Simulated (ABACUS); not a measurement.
The system is SiO2.

```
Si O
1.0
     3.97557    2.29530    2.61654
    -3.97557    2.29530    2.61654
     0.00000   -4.59060    2.61654
Si O
3 6
Direct
  0.28433 0.50000 0.71567
  0.50000 0.71567 0.28433
  0.71567 0.28433 0.50000
  0.33352 0.66648 0.00000
  0.66648 0.00000 0.33352
  0.00000 0.33352 0.66648
  0.69051 0.50000 0.30949
  0.50000 0.30949 0.69051
  0.30949 0.69051 0.50000
```

The cell comes from a database or a generator and needn't be the stable form of this composition.

| Quantity | Value |
| --- | --- |
| Program | ABACUS 3.10.1 |
| Task | single point |
| Functional | PBE |
| Potentials or basis | PseudoDojo NC SR 0.4.1 PBE standard |
| Cutoff | 1143 eV |
| Density cutoff | 4572 eV |
| Basis | plane waves |
| k mesh | 5 × 5 × 5 |
| Occupations | fermi-dirac, width 0.05 eV |
| Spin | no spin polarisation |

On this cell: pressure 3.6 GPa; largest force 0.355 eV/Å; band gap on the k mesh 5.74 eV, indirect (least direct gap 5.76 eV).

The same run follows on a disturbed copy (atoms moved at random, drawn with an rms of 0.05 Å):

```
CELL_PARAMETERS angstrom
3.97557 2.29530 2.61654
-3.97557 2.29530 2.61654
0.00000 -4.59060 2.61654
ATOMIC_POSITIONS crystal
Si 0.29809 0.51104 0.71716
Si 0.50199 0.72280 0.28192
Si 0.72500 0.28199 0.50598
O 0.32883 0.66441 0.99771
O 0.65689 0.99418 0.31737
O 0.00316 0.33678 0.66226
O 0.69334 0.49740 0.31900
O 0.49368 0.31114 0.69276
O 0.31652 0.69124 0.50483
```

Q: What changes?

A: The energy moves by +57.1 meV/atom; pressure 5.3 GPa; largest force 4.366 eV/Å; band gap on the k mesh 5.67 eV, indirect (least direct gap 5.74 eV).

Forces on the atoms (eV/Å):
```
Si  -0.470 -1.618 -2.338
Si   2.215 -2.248 -2.538
Si  -1.501 -0.481 -1.944
O   -0.472 -0.929  1.395
O   -1.418  1.487  3.852
O    1.260 -0.002  1.575
O   -1.310  1.088 -0.156
O    2.850  0.721  0.101
O   -1.153  1.982  0.052
```

Stress tensor (GPa, compression positive):
```
 3.74 -2.73 -0.32
-2.73  6.08  0.72
-0.32  0.72  6.09
```

Caveats: there are fewer bands than atomic start orbitals, so a level may be missed at k points of high symmetry; an odd mesh through Γ misses points on the zone boundary, where band edges often lie.

Timing: of two timed runs behind this (PBE single point; inputs of 9 atoms), the shorter needed 34 s of wall time and the longer 2.1 min, on 4 MPI ranks of Intel Xeon Platinum 8581C (Emerald Rapids). Launch command: `OMP_NUM_THREADS=1 mpirun -np 4 abacus > log`. The hosts were shared, so the times are rough.
